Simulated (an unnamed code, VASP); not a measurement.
**Ti2O in VASP and in the unnamed code**

Contents of INCAR:

```
SYSTEM = Ti2O
PREC = Accurate
ENCUT = 520
EDIFF = 1E-6
ISMEAR = -1
SIGMA = 0.1
LREAL = .FALSE.
LASPH = .TRUE.
NELM = 150
ALGO = Fast
ISIF = 2
LWAVE = .FALSE.
LCHARG = .FALSE.
ISPIN = 2
MAGMOM = 1 1 0
LORBIT = 11
LMAXMIX = 4
GGA = PE
NBANDS = 26
```

File KPOINTS:

```
Automatic mesh
0
G
  8 8 4
  0 0 0
```

File POSCAR:

```
Ti2O
1.0
    2.9193980200      0.0000000000      0.0000000000
   -1.4596990100      2.5282728500      0.0000000000
    0.0000000000      0.0000000000      4.7130000000
Ti O
2 1
Direct
    0.6666666700      0.3333333300      0.2787400000
    0.3333333300      0.6666666700      0.7212600000
    0.0000000000      0.0000000000      0.0000000000
```

Input for the unnamed code:

```yaml
crystal:
  lattice:
    - [2.91939802, 0.0, 0.0]
    - [-1.45969901, 2.52827285, 0.0]
    - [0.0, 0.0, 4.713]
  atoms:
    - { symbol: Ti, position: [0.66666667, 0.33333333, 0.27874], spin: 1.0 }
    - { symbol: Ti, position: [0.33333333, 0.66666667, 0.72126], spin: 1.0 }
    - { symbol: O, position: [0.0, 0.0, 0.0] }
magnetization:
  spin_polarized: true
hamiltonian:
  xc: pbe
  pseudopotentials: { kind: paw }
basis:
  ecutwfc: 420
kpoints:
  mp_grid: { grid: [8, 8, 4] }
scf:
  occupations: { method: fermi_dirac, width: 0.1 }
  lower_state_search: "off"
  max_iter: 60
output:
  forces: true
  stress: true
```

Alike in both runs: task single point; functional PBE; k mesh 8 × 8 × 4; occupations fermi-dirac, width 0.1 eV; collinear spin.

```csv
,VASP,unnamed code
version,VASP 6.6.1,unnamed code
potentials or method,"VASP PAW PBE potentials, release 64 (Ti_sv, O)","PAW, plane waves, scalar-relativistic"
plane-wave cutoff (eV),520,420
valence electrons in the cell,30,30
```

VASP gave:

| Property | Result |
| --- | --- |
| pressure (GPa) | 12.2 |
| largest component of the traceless stress (GPa) | 3.88 |
| rms of the force components (eV/Å) | 0.509 |
| net moment per atom (μB) | 0.00 |

Which values does the unnamed code return?

Pressure (GPa): 12.0; largest component of the traceless stress (GPa): 3.86; rms of the force components (eV/Å): 0.531; net moment per atom (μB): 0.00.

Atom by atom the forces differ by 0.022 eV/Å (rms over components). The functional is the same, so the differences come from potentials, cutoffs and numerics. The unnamed code warned: «seeded_moment_not_kept».

Caveats: forces of over 1 eV/Å show positions far from the minimum, so gaps and moduli don't describe the material at rest.

Cost of the runs:

- unnamed code: 2.2 s of wall time on 2 threads of an Intel Xeon Platinum 8488C (Sapphire Rapids), started by `dft run input.yaml --threads 2 --pin off --max-ram 5120MiB --backend cpu --events-out ev --progress --plain --runs-dir out`.

Each time is that of a single run on a host shared with other jobs, which can slow it. A run may also have computed things that aren't shown. The unnamed code was a development build.
